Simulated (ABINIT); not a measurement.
BaO:

```xyz
2
Lattice="0.0000 2.7500 2.7500 2.7500 0.0000 2.7500 2.7500 2.7500 0.0000" Properties=species:S:1:pos:R:3 pbc="T T T"
Ba    0.0000    0.0000    0.0000
O     2.7500    2.7500    2.7500
```

Base run:

| Property | Result |
| --- | --- |
| Program | ABINIT 10.8.3 (patched build) |
| Functional | BLYP |
| Potentials or basis | JTH PAW PBE v2.0 |
| Cutoff | 762 eV |
| k mesh | 8 × 8 × 8 |
| Occupations | fermi-dirac, width 0.05 eV |
| Spin | no spin polarisation |

Its results: band gap on the k mesh 2.06 eV, direct; pressure 7.4 GPa.

Problem. After a change of settings the same cell gave: band gap on the k mesh 1.81 eV, direct; pressure 0.8 GPa. Which change was it?
A. functional from BLYP to RPBE
B. functional from BLYP to PBEsol
C. functional from BLYP to revPBE
D. functional from BLYP to PBE

Solution. B.

PBEsol binds more tightly than BLYP, so the same cell stands under less pressure.

Caveats: this set's barium file shifts pressures by 1.5 GPa and gaps by 0.1 eV against other sets; the PAW data sets were made with another functional, which shifts forces and pressure a little; spin-orbit coupling is left out, which moves the levels of the heavy elements.

Cost: 9 timed runs behind this (inputs of 2 atoms) took 19 to 43 s of wall time each (median 33 s), on one thread of Intel Xeon Platinum 8488C (Sapphire Rapids). Of these: PBE single point, 23 s; PBEsol single point, 43 s. The times give a sense of scale, and aren't a controlled comparison. The hosts were shared with other jobs, which can slow a run.
